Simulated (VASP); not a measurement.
CsI, 16 atoms in the cell. The typed cell holds 16 atoms: a = 9.254 Å, b = 9.254 Å, c = 9.254 Å, α = 90.00°, β = 90.00°, γ = 90.00°. 

```yaml
Program: VASP 6.6.1
Task: single point
Functional: PBE
Potentials_or_basis: VASP PAW PBE potentials, release 64 (Cs_sv, I)
Cutoff: 520 eV
k_mesh: 1 × 1 × 1
Occupations: fermi-dirac, width 0.1034 eV
Spin: no spin polarisation
Dipole_correction: no
Further_INCAR_settings: LREAL = Auto; ALGO = Normal; EDIFF = 1e-07; NBANDS = 78
```

Potentials or basis: VASP PAW PBE potentials, release 64 (Cs_sv, I).

The run is started by

```sh
$ cat potpaw_PBE.64/Cs_sv/POTCAR potpaw_PBE.64/I/POTCAR > POTCAR
$ mpirun -np 1 vasp_gam > vasp.out
```

Hardware: 1 thread of Intel(R) Xeon(R) 6975P-C (Granite Rapids), with other jobs on the host.

**Question.** How long does it take, and how much memory?

**Answer.** Wall time 80 s on 1 thread of Intel(R) Xeon(R) 6975P-C (Granite Rapids), with other jobs on the host, peak memory 0.62 GiB. Counts: scf iterations 18, k points 1.
